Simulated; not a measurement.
# LaTe (Fm-3m): further runs, part 2 of 2

The steps go on from the part before.

## 7. Single point, Slater exchange only, collinear spin, ferromagnetic start, 32.66 Å³/atom (volume scaled by 0.98)

Input file input.yaml:

```yaml
crystal:
  lattice:
    - [0.0, 3.1964020338, 3.1964020338]
    - [3.1964020338, 0.0, 3.1964020338]
    - [3.1964020338, 3.1964020338, 0.0]
  atoms:
    - { symbol: La, position: [0.0, 0.0, 0.0], spin: 0.5 }
    - { symbol: Te, position: [0.5, 0.5, 0.5] }
kpoints:
  mp_grid: { grid: [7, 7, 7] }
scf:
  occupations: { method: fermi_dirac, width: 0.025 }
hamiltonian:
  xc: { exchange: slater, correlation: none }
  pseudopotentials:
    kind: all_electron
    lapw: { basis_error: 0.0005 }
    relativity: none
magnetization:
  spin_polarized: true
output:
  forces: true
  stress: true
  eigenvalues: true
```

The run is started by

```bash
> dft run input.yaml --threads 2 --pin off --max-ram 6144MiB --backend cpu --events-out ev --progress --plain --runs-dir out
```

Run time: 13 s. Hardware: 2 threads of Arm Neoverse V1, shared host; peak memory 0.41 GiB.

It converged, with:

- Free energy: -403169.1602 eV
- Pressure: 4.6 GPa
- Band gap on the k mesh: none (metal or under the smearing width)
- Net moment: 0.00 μB per cell
- Absolute moment: 0.00 μB per cell

Caveat: relativity is left out, which matters for the heavier elements; the starting moments weren't kept.

## 8. Single point, Slater exchange only, collinear spin, ferromagnetic start, 33.32 Å³/atom

Changes to input.yaml since step 7:

```diff
@@ -2,5 +2,5 @@
   lattice:
-    - [0.0, 3.1964020338, 3.1964020338]
-    - [3.1964020338, 0.0, 3.1964020338]
-    - [3.1964020338, 3.1964020338, 0.0]
+    - [0.0, 3.218, 3.218]
+    - [3.218, 0.0, 3.218]
+    - [3.218, 3.218, 0.0]
   atoms:
```

The run is started by

```bash
> dft run input.yaml --threads 2 --pin off --max-ram 6144MiB --backend cpu --events-out ev --progress --plain --runs-dir out
```

Run time: 14 s. Hardware: 2 threads of Arm Neoverse V1, shared host; peak memory 0.41 GiB.

Results (log left out):

```
Free energy            : -403169.1929 eV
Pressure               : 3.3 GPa
Band gap on the k mesh : none (metal or under the smearing width)
Net moment             : 0.00 μB per cell
Absolute moment        : 0.00 μB per cell
```

Caveat: relativity is left out, which matters for the heavier elements; the starting moments weren't kept.

## 9. Single point, Slater exchange only, collinear spin, ferromagnetic start, 33.99 Å³/atom (volume scaled by 1.02)

Changes to input.yaml since step 8:

```diff
@@ -2,5 +2,5 @@
   lattice:
-    - [0.0, 3.218, 3.218]
-    - [3.218, 0.0, 3.218]
-    - [3.218, 3.218, 0.0]
+    - [0.0, 3.2393118794, 3.2393118794]
+    - [3.2393118794, 0.0, 3.2393118794]
+    - [3.2393118794, 3.2393118794, 0.0]
   atoms:
```

Potentials or basis: all-electron LAPW, non-relativistic.

The run is started by

```bash
> dft run input.yaml --threads 2 --pin off --max-ram 6144MiB --backend cpu --events-out ev --progress --plain --runs-dir out
```

It took 14 s on 2 threads of Arm Neoverse V1, shared host; peak memory 0.41 GiB.

Results (log left out):

```yaml
Free_energy: -403169.2153 eV
Pressure: 2.1 GPa
Band_gap_on_the_k_mesh: none (metal or under the smearing width)
Net_moment: 0.00 μB per cell
Absolute_moment: 0.00 μB per cell
```

Caveat: relativity is left out, which matters for the heavier elements; the starting moments weren't kept.

## 10. Single point, Slater exchange only, collinear spin, ferromagnetic start, 34.66 Å³/atom (volume scaled by 1.04)

Changes to input.yaml since step 9:

```diff
@@ -2,5 +2,5 @@
   lattice:
-    - [0.0, 3.2393118794, 3.2393118794]
-    - [3.2393118794, 0.0, 3.2393118794]
-    - [3.2393118794, 3.2393118794, 0.0]
+    - [0.0, 3.2603469615, 3.2603469615]
+    - [3.2603469615, 0.0, 3.2603469615]
+    - [3.2603469615, 3.2603469615, 0.0]
   atoms:
```

The run is started by

```bash
> dft run input.yaml --threads 2 --pin off --max-ram 6144MiB --backend cpu --events-out ev --progress --plain --runs-dir out
```

Run time: 14 s. Hardware: 2 threads of Arm Neoverse V1, shared host; peak memory 0.41 GiB.

It converged, with:

```yaml
Free_energy: -403169.2284 eV
Pressure: 1.1 GPa
Band_gap_on_the_k_mesh: none (metal or under the smearing width)
Net_moment: 0.00 μB per cell
Absolute_moment: 0.00 μB per cell
```

Caveat: relativity is left out, which matters for the heavier elements; the starting moments weren't kept.

## 11. Single point, Slater exchange only, collinear spin, ferromagnetic start, 35.32 Å³/atom (volume scaled by 1.06)

Changes to input.yaml since step 10:

```diff
@@ -2,5 +2,5 @@
   lattice:
-    - [0.0, 3.2603469615, 3.2603469615]
-    - [3.2603469615, 0.0, 3.2603469615]
-    - [3.2603469615, 3.2603469615, 0.0]
+    - [0.0, 3.2811140626, 3.2811140626]
+    - [3.2811140626, 0.0, 3.2811140626]
+    - [3.2811140626, 3.2811140626, 0.0]
   atoms:
```

The run is started by

```bash
> dft run input.yaml --threads 2 --pin off --max-ram 6144MiB --backend cpu --events-out ev --progress --plain --runs-dir out
```

Wall time 15 s (2 threads of Arm Neoverse V1, shared host); peak memory 0.41 GiB.

The run converged. Its results:

| Item | Value |
| --- | --- |
| Free energy | -403169.2331 eV |
| Pressure | 0.1 GPa |
| Band gap on the k mesh | none (metal or under the smearing width) |
| Net moment | 0.00 μB per cell |
| Absolute moment | 0.00 μB per cell |

Caveat: relativity is left out, which matters for the heavier elements; the starting moments weren't kept.

## 12. Equation of state, Slater exchange only, collinear spin, ferromagnetic start

Potentials or basis: all-electron LAPW, non-relativistic.

No new run: the results of the series are fitted here.

Results:

```
Equilibrium volume : 35.40 Å³/atom (rough: see the caveat)
Bulk modulus       : 47 GPa (rough)
```

Energy against volume, from the lowest point:
```csv
volume (Å³/atom),energy (meV/atom)
31.325,87.13
31.991,58.58
32.658,36.45
33.324,20.09
33.991,8.90
34.657,2.37
35.324,0.00
```

Caveat: the minimum lies near or beyond the end of the volumes run; relativity is left out, which matters for the heavier elements; the starting moments weren't kept. The run has no spin-orbit coupling, so splittings on La, Te are missing.

## 13. The runs side by side

```csv
task,level,potentials or basis,spin,U,fixed moment (μB),cell,cutoff (eV),smearing,search for lower states,start of the occupations,double counting,hubbard projectors,sphere radius (all atoms),basis error allowed,other keys,pressure (GPa),moment (μB)
density of states,RPBE,"all-electron LAPW, scalar-relativistic","collinear, random start",-,1.0,volume scaled by 1.04,172,fermi-dirac 0.025 eV,off,-,-,-,-,0.0005 eV/atom,-,1.9,-
atomic charges,PBEsol+U,"all-electron LAPW, inner shells corrected to Dirac's equation","collinear, ferromagnetic start",La f U = 4 eV,-,as given,310,gaussian 0.1 eV,-,auto,amf,ortho-atomic,1.287 Å,0.001 eV/atom,hamiltonian.pseudopotentials.lapw.muffin_tin_radii = 1.287,-1.2,0.00
band structure,Slater exchange only,"all-electron LAPW, non-relativistic","collinear, ferromagnetic start",-,-,as given,174,fermi-dirac 0.05 eV,off,-,-,-,-,0.0005 eV/atom,-,3.3,0.00
equation of state,Slater exchange only,"all-electron LAPW, non-relativistic","collinear, ferromagnetic start",-,-,as given,-,fermi-dirac 0.025 eV,-,-,-,-,-,0.0005 eV/atom,-,-,-
```

Alike in all rows: k mesh 7 × 7 × 7.

Caveats: the starting moments weren't kept (some runs); relativity is left out, which matters for the heavier elements (some runs); the total moment is fixed, so each spin has its own Fermi level (some runs); U is the effective U less J, on atomic orbitals that reach past the spheres (some runs); the U is typed as a test and isn't derived for this compound (some runs); spin-orbit coupling is left out, which moves the levels of the heavy elements (some runs); the minimum lies near or beyond the end of the volumes run (some runs).

Compare energies only between runs with the same functional and basis.
